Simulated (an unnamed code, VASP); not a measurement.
## Two plane-wave programs on ZnO (zincite)

```
Zn O
1.0
     3.34381    0.00000    0.00000
    -1.67190    2.89582    0.00000
     0.00000    0.00000    5.39709
Zn O
2 2
Direct
  0.33333 0.66667 0.49997
  0.66667 0.33333 0.99997
  0.66667 0.33333 0.37904
  0.33333 0.66667 0.87904
```

Alike in both runs: functional PBE; k mesh 9 × 9 × 6; occupations gaussian, width 0.02 eV; no spin polarisation.

The unnamed code relaxed the structure, and its values are those at the end. VASP's run is a single point on that final structure, the one shown.

|  | VASP | unnamed code |
| --- | --- | --- |
| version | VASP 6.6.1 | unnamed code |
| potentials or method | VASP PAW PBE potentials, release 64 (Zn, O) | scalar-relativistic, plane waves, PAW |
| plane-wave cutoff (eV) | 520 | 420 |
| valence electrons in the cell | 36 | 36 |

The unnamed code gave:

```
gap on the k mesh at the Fermi level (eV) : 0.66
least direct gap on the mesh (eV)         : 0.66
pressure (GPa)                            : -6.6
```

Q: Estimate VASP's values.

A: gap on the k mesh at the Fermi level (eV): 0.64; least direct gap on the mesh (eV): 0.64; pressure (GPa): -5.9.

PBE gaps usually lie below the measured ones, often by a third to a half.

Time and hardware:

- unnamed code: 14 s of wall time on 1 thread (processor not recorded), started by `dft run input.yaml --threads 1 --pin off --max-ram 2560MiB --backend cpu --events-out ev --progress --plain --runs-dir out`.

Each time is that of a single run on a shared host, so it is rough. The unnamed code's time covers its whole relaxation, of 2 steps. The unnamed code was a development build.
